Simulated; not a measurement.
**What a change of settings does to a run on SrCd**

Structure from Materials Project entry mp-30496 (possibly hypothetical), not relaxed further. The listed cell was then made from it by scaling, straining or moving an atom.

First run: DFT, r2SCAN, all-electron PAW with datasets made for the crystal, scalar-relativistic.

Command: `dft run input.yaml --threads 1 --pin off --max-ram 2048MiB --backend cpu --events-out ev --progress --plain --runs-dir out` The run took 67 s on 1 thread of Intel(R) Xeon(R) Platinum 8488C (Sapphire Rapids), on a shared host.

```yaml
crystal:
  lattice:
    - [4.03562997, 0.0, 0.0]
    - [0.0, 4.03562997, 0.0]
    - [0.0, 0.0, 4.03562997]
  atoms:
    - { symbol: Sr, position: [0.5, 0.5, 0.5] }
    - { symbol: Cd, position: [0.0210259614, 0.0210259614, 0.0] }
kpoints:
  mp_grid: { grid: [9, 9, 9] }
scf:
  occupations: { method: fermi_dirac, width: 0.05 }
hamiltonian:
  xc: r2scan
  pseudopotentials: { kind: all_electron, datasets: crystal }
output:
  forces: true
  stress: true
  eigenvalues: true
  efg: { contact_densities: true }
```

Result: converged; pressure 0.18 GPa; largest force 0.236 eV/Å; no gap on the k mesh; 11 SCF iterations.

The input is then changed:

```diff
@@ -8,5 +8,5 @@
     - { symbol: Cd, position: [0.0210259614, 0.0210259614, 0.0] }
 kpoints:
-  mp_grid: { grid: [9, 9, 9] }
+  mp_grid: { grid: [9, 9, 9], shift: [0.5, 0.5, 0.5] }
 scf:
   occupations: { method: fermi_dirac, width: 0.05 }
@@ -19,3 +19,4 @@
   eigenvalues: true
   efg: { contact_densities: true }
+accuracy: high
```

Task: Predict the outcome of the changed run.

Result: It was refused before any iteration. The program says:
```
Error: hamiltonian.pseudopotentials.datasets: crystal, beside a feature not held to (accuracy, as the run sets its own cutoffs) — the datasets of this kind: all_electron run are made for its crystal, and no such run has been held to what stands beside, or a reason given rules it out; change each as told or leave it out, or set another kind (and leave the keys of all_electron out)
```
